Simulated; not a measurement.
## CaF2: random displacements

Computed with DFT PBE, scalar-relativistic, plane waves, PAW. Settings: plane waves to 420 eV, k-mesh 4×4×4 (Γ-centred), Gaussian smearing 0.05 eV. No spin polarisation. Energies are free energies at this smearing, counted from the undisturbed cell; pressure is positive in compression.

Zero of the scan (relaxed at this level):

```
CELL_PARAMETERS angstrom
5.51044 0.00000 0.00000
0.00000 -5.51044 0.00000
0.00000 0.00000 -5.51044
ATOMIC_POSITIONS crystal
Ca 0.00000 0.00000 0.00000
Ca 0.50000 0.50000 0.00000
Ca 0.50000 0.00000 0.50000
Ca 0.00000 0.50000 0.50000
F 0.25000 0.25000 0.25000
F 0.75000 0.75000 0.25000
F 0.75000 0.25000 0.75000
F 0.25000 0.75000 0.75000
F 0.75000 0.75000 0.75000
F 0.25000 0.25000 0.75000
F 0.25000 0.75000 0.25000
F 0.75000 0.25000 0.25000
```

The atoms are displaced (Å, in the unstrained cell):

| atom | ux | uy | uz |
| --- | --- | --- | --- |
| Ca1 | -0.028 | -0.005 | -0.032 |
| Ca2 | -0.056 | -0.024 | 0.050 |
| Ca3 | 0.020 | 0.055 | 0.035 |
| Ca4 | -0.020 | 0.043 | -0.012 |
| F5 | -0.005 | 0.014 | -0.065 |
| F6 | 0.018 | -0.042 | -0.012 |
| F7 | 0.021 | 0.027 | 0.029 |
| F8 | 0.056 | 0.012 | 0.056 |
| F9 | -0.003 | -0.053 | -0.016 |
| F10 | -0.026 | -0.035 | -0.037 |
| F11 | 0.014 | -0.041 | 0.009 |
| F12 | 0.007 | 0.048 | -0.006 |

Strain (Voigt, engineering shear): (-0.0797, -0.0081, -0.0737, 0.0519, 0.0667, 0.0163).

Task: What are the energy change, the stress and the forces?

Result: ΔE = 173.0 meV/atom; stress (xx, yy, zz, yz, xz, xy; compression positive) (24.92, 15.09, 24.00, -4.40, -5.49, -0.22) GPa; gap on the mesh 7.75 eV.
| atom | Fx (eV/Å) | Fy | Fz |
| --- | --- | --- | --- |
| Ca1 | 0.32 | -0.23 | 0.18 |
| Ca2 | 0.76 | 0.42 | -0.88 |
| Ca3 | -0.02 | -0.71 | -0.12 |
| Ca4 | -0.01 | -0.45 | 0.37 |
| F5 | -0.21 | -0.68 | 0.27 |
| F6 | -0.40 | 0.30 | 0.00 |
| F7 | -0.75 | -0.64 | -0.18 |
| F8 | -1.02 | -0.55 | -0.11 |
| F9 | 0.67 | 1.00 | -0.14 |
| F10 | 0.51 | 0.76 | -0.08 |
| F11 | 0.11 | 0.97 | 0.29 |
| F12 | 0.03 | -0.19 | 0.41 |

Cost: 1 run of about 0.78 core-minutes, on AMD EPYC 7R43 (Zen 3) (shared hosts).